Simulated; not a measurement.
The system is MnSe.

```xyz
2
Lattice="0.0000 2.7343 2.7343 2.7343 0.0000 2.7343 2.7343 2.7343 0.0000" Properties=species:S:1:pos:R:3 pbc="T T T"
Se    2.7343    2.7343    2.7343
Mn    0.0000    0.0000    0.0000
```

The cell is a database's computed one.

Base run:

| Property | Result |
| --- | --- |
| Program | unnamed code |
| Functional | PBEsol |
| Potentials or basis | all-electron LAPW, scalar-relativistic |
| Cutoff | 232 eV |
| Density cutoff | 927 eV |
| Basis error allowed | 0.001 eV/atom |
| k mesh | 8 × 8 × 8 |
| Occupations | fermi-dirac, width 0.05 eV |
| Spin | collinear spin, ferromagnetic start |
| Starting moments | [0.0, 4.0] μB |
| Hubbard terms | Mn d U = 8 eV |

Its results: band gap on the k mesh 0.23 eV, indirect (least direct gap 1.87 eV); pressure 3.3 GPa; net moment 5.00 μB per cell; site moments Se +0.02; Mn +4.81 μB.

Question: The run is repeated on the same cell with these changes: hubbard terms from Mn d U = 8 eV to Mn d U = 2 eV. What comes out?

Answer: Band gap on the k mesh none (metal or under the smearing width); pressure -1.5 GPa; net moment 4.99 μB per cell; site moments Se +0.14; Mn +4.64 μB.

Caveats: the magnetic state may not be the lowest; U is the effective U less J, on atomic orbitals that reach past the spheres; a cell with one magnetic atom can't hold antiferromagnetic order, which such compounds often take.

A k mesh can miss the band edges.

Not every run made on this cell is shown here.

Run times: of two timed runs behind this (inputs of 2 atoms), the shorter needed 11 s of wall time and the longer 12 s, on 2 threads of Arm Neoverse V2. Launch command: `dft run input.yaml --threads 2 --pin off --max-ram 6144MiB --backend cpu --events-out ev --progress --plain --runs-dir out`. The hosts were shared, and the program was a development build.
